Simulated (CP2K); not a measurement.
Cu2Se (Berzelianite):

```
Se Cu
1.0
     4.12950    0.00000    0.00000
     2.06475    3.57626    0.00000
     2.06475    1.19209    3.37173
Se Cu
1 2
Cartesian
  0.0000 0.0000 0.0000
  4.1295 2.3842 1.6859
  6.1943 3.5763 2.5288
```

Base run:

* Program: CP2K 2026.2
* Functional: PBE
* Potentials or basis: POTENTIAL_UZH Se GTH-PBE-q6, Cu GTH-PBE-q11; TZVP-MOLOPT-PBE-GTH basis
* Density cutoff: 6123 eV
* k mesh: 8 × 8 × 8
* Occupations: gaussian, width 0.02 eV
* Spin: no spin polarisation

Its results: band gap on the k mesh none (metal or under the smearing width); pressure -0.8 GPa.

Question: The run is repeated on the same cell with these changes: functional from PBE to RPBE; occupations from gaussian, width 0.02 eV to gaussian, width 0.05 eV. What comes out?

Answer: Band gap on the k mesh none (metal or under the smearing width); pressure 1.6 GPa.

Caveats: the basis of atomic orbitals isn't converged, which shifts pressures, moduli and gaps; the run has no spin polarisation; the potentials were made for another functional, which shifts forces and pressure (some runs).

Wall times with 3 atoms in the input: RPBE single point, 3.1 min; PBE single point, 3.1 min. They ran on one thread of Arm Neoverse V1. Launch command: `OMP_NUM_THREADS=1 cp2k.psmp -i cu2se_scf.inp -o cu2se_scf.out`. This isn't a like-for-like benchmark. The hosts were shared with other jobs, which can slow a run.
